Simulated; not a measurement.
Crystal: C.

```
CELL_PARAMETERS angstrom
1.23319 0.71198 8.28262
-1.23319 0.71198 8.28262
0.00000 -1.42396 8.28262
ATOMIC_POSITIONS crystal
C 0.08717 0.08717 0.08717
C 0.75385 0.75385 0.75385
C 0.24615 0.24615 0.24615
C 0.91283 0.91283 0.91283
```

This isn't the form of C at room conditions, which is graphite.

Base run:

- Program: an electronic-structure code
- Functional: r2SCAN
- Potentials or basis: all-electron LAPW, scalar-relativistic
- Cutoff: 478 eV (chosen from the basis error)
- Basis error allowed: 0.002 eV/atom
- k mesh: 12 × 12 × 12
- Occupations: fermi-dirac, width 0.05 eV
- Spin: no spin polarisation

Its results: band gap on the k mesh 0.20 eV, direct; pressure -3.2 GPa; largest force 0.005 eV/Å.

Task: The run is repeated on the same cell with these changes: functional from r2SCAN to LDA. What comes out?

Result: Band gap on the k mesh 0.19 eV, direct; pressure -6.1 GPa; largest force 0.009 eV/Å.

Caveats: the mesh misses the band edges, which the band path finds closer together.

Wall times with 4 atoms in the input: LDA band structure, 31 s; r2SCAN band structure, 33 s. They ran on 2 threads of Arm Neoverse V2. Each time covers all that its run computed. The hosts were shared, and the program was a development build.
